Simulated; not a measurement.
## Na3PaF8

**What was measured.** A measured cell of tetragonal Na3PaF8 (space group I4/mmm) at 100 K, from the Crystallography Open Database (2014, doi:10.1021/ic402877a), has a, c = 5.441, 10.848 Å and 13.38 Å³/atom.

Level of theory: DFT, PBE, scalar-relativistic, no spin polarisation; plane waves to 420 eV with PAW datasets, 6×6×6 k-mesh, Gaussian smearing of 0.05 eV. The datasets are the program's generated set soft_2.

```cif
data_structure
_symmetry_space_group_name_H-M 'P 1'
_symmetry_Int_Tables_number 1
_cell_length_a 6.7657
_cell_length_b 6.7657
_cell_length_c 6.7657
_cell_angle_alpha 131.675
_cell_angle_beta 131.675
_cell_angle_gamma 70.744
_cell_volume 169.25
loop_
_atom_site_label
_atom_site_type_symbol
_atom_site_fract_x
_atom_site_fract_y
_atom_site_fract_z
_atom_site_occupancy
Na1 Na 0.75000 0.25000 0.50000 1
Na2 Na 0.25000 0.75000 0.50000 1
Na3 Na 0.50000 0.50000 0.00000 1
Pa1 Pa 0.00000 0.00000 0.00000 1
F1 F 0.34797 0.34797 0.46325 1
F2 F 0.34797 0.88472 0.00000 1
F3 F 0.88472 0.88472 0.53675 1
F4 F 0.88472 0.34797 0.00000 1
F5 F 0.65203 0.11528 0.00000 1
F6 F 0.65203 0.65203 0.53675 1
F7 F 0.11528 0.65203 0.00000 1
F8 F 0.11528 0.11528 0.46325 1
```

The chain of runs began from a cell as deposited in COD, expanded in volume.

The cell above was scaled in volume, and shape and atoms were relaxed at each volume within its symmetry. Energies are counted from the cell above.

| V (Å³/atom) | ΔE (meV/atom) | P (GPa) | gap on the mesh (eV) |
| --- | --- | --- | --- |
| 13.33 | 6.1 | 2.7 | 4.32 |
| 13.54 | 3.1 | 1.8 | 4.30 |
| 13.82 | 0.8 | 0.8 | 4.27 |
| 14.10 | 0.0 | 0.0 | 4.25 |
| 14.39 | 0.7 | -0.8 | 4.23 |
| 14.67 | 2.6 | -1.4 | 4.21 |
| 15.09 | 7.5 | -2.3 | 4.18 |
| 15.51 | 14.3 | -3.0 | 4.16 |

Problem. What do the points give for the equilibrium volume, the bulk modulus and its pressure derivative (third-order Birch–Murnaghan)?

Solution. V0 = 14.11 Å³/atom, B0 = 40 GPa, B0′ = 5.5.

B0·V0 = 40.1 GPa × 14.11 Å³ = 3.53 eV/atom sets the scale: near the minimum ΔE ≈ ½ B0 V0 x², with x = V/V0 − 1, and a pressure of 0.4 GPa squeezes the volume by about 1 %. At the ends of the curve: x = −5.5 % predicts 5.4 meV/atom and the run gives 6.1; x = +10.0 % predicts 17.6 meV/atom and the run gives 14.3. Compression costs more and expansion less than the parabola says, since the crystal stiffens as it shrinks; B0′ measures that.

**Against experiment.** PBE gives 5.539, 11.034 Å and 14.10 Å³/atom, +5.4 % in volume (+1.8 % in length) from the database's cell. PBE usually overestimates volumes by a few per cent. Spin–orbit coupling, left out, also moves the volume of such heavy elements' compounds.

For elements this heavy, spin–orbit coupling would shift levels and gaps; it isn't included here.

Wall time of the runs with 12 atoms in the input, where recorded: PBE fixed-volume relaxation (7 runs), 14 to 16 s each; PBE single point, 18 s. They ran on 8 threads (processor not recorded). The times give a sense of scale, and aren't a controlled comparison. The program was a development build.
